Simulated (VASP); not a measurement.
# CaS in VASP 6.6.1, single-point calculation

INCAR

```
ALGO = Normal
ISYM = 1
LCHARG = .FALSE.
LREAL = .FALSE.
ISIF = 2
ISMEAR = 0
METAGGA = R2SCAN
LWAVE = .FALSE.
NELM = 120
PREC = Accurate
EDIFF = 1E-7
NSW = 0
NBANDS = 15
ENCUT = 520
LASPH = .TRUE.
SIGMA = 0.01
IBRION = -1
```

KPOINTS

```
KPOINTS created by Atomic Simulation Environment
0
Gamma
8 8 8
0 0 0
```

POSCAR

```
Ca S
 1.0000000000000000
     0.0000000000000000    2.8203107673000001    2.8203107673000001
     2.8203107673000001    0.0000000000000000    2.8203107673000001
     2.8203107673000001    2.8203107673000001    0.0000000000000000
 Ca  S
   1   1
Cartesian
  0.0000000000000000  0.0000000000000000  0.0000000000000000
  2.8203107673000001  2.8203107673000001  2.8203107673000001
```

The recommended PBE PAW datasets give the neutral cell 16 valence electrons.

Command

```
mpirun -np 1 vasp_std
```

**Question.** Predict the outcome of this run.

**Answer.** It converged. Results: gap between bands v and c on the k mesh 2.73 eV; least direct gap on the k mesh 3.58 eV; pressure 2.2 GPa. Band v is the last that the valence electrons fill when counted band by band, and c is the next.

OSZICAR

```
N       E                     dE             d eps       ncg     rms          rms(c)
DAV:   1     0.107264734338E+03    0.10726E+03   -0.79556E+03   870   0.104E+03
DAV:   2    -0.176779104704E+02   -0.12494E+03   -0.11761E+03  1108   0.263E+02
DAV:   3    -0.229308700971E+02   -0.52530E+01   -0.51882E+01  1192   0.521E+01
DAV:   4    -0.232065046763E+02   -0.27563E+00   -0.27544E+00  1243   0.101E+01
DAV:   5    -0.232083061795E+02   -0.18015E-02   -0.18014E-02  1171   0.919E-01    0.488E+00
DAV:   6    -0.199204021973E+02    0.32879E+01   -0.15454E+00  1238   0.109E+01    0.444E+00
DAV:   7    -0.199317939248E+02   -0.11392E-01   -0.32551E-01  1003   0.347E+00    0.171E+00
DAV:   8    -0.199297800290E+02    0.20139E-02   -0.27493E-02   997   0.109E+00    0.902E-01
DAV:   9    -0.199308252459E+02   -0.10452E-02   -0.58975E-03   996   0.756E-01    0.258E-01
DAV:  10    -0.199308470867E+02   -0.21841E-04   -0.18775E-04  1146   0.126E-01    0.861E-02
DAV:  11    -0.199308634264E+02   -0.16340E-04   -0.14891E-04   968   0.841E-02    0.707E-02
DAV:  12    -0.199308685389E+02   -0.51124E-05   -0.10218E-05  1292   0.241E-02    0.176E-02
DAV:  13    -0.199308702673E+02   -0.17284E-05   -0.79663E-07   975   0.688E-03    0.424E-03
DAV:  14    -0.199308706908E+02   -0.42351E-06   -0.73901E-08   625   0.229E-03    0.758E-04
DAV:  15    -0.199308707625E+02   -0.71742E-07   -0.11976E-08   505   0.927E-04
   1 F= -.19930871E+02 E0= -.19930871E+02  d E =-.157693E-37
```

Standard output (part)

```
POSCAR found type information on POSCAR CaS
 POSCAR found :  2 types and       2 ions
 LDA part: xc-table for (None), standard interpolation
 POSCAR, INCAR and KPOINTS ok, starting setup
 WAVECAR not read
 entering main loop
```

On sound settings r²SCAN gives a gap of 2.73 eV on its mesh and a pressure of 2.2 GPa for the intended cell.

The VASP run behind this (2 atoms in its input) took 60 s on one MPI rank of Intel Xeon Platinum 8488C. The host was shared, so the time is rough.
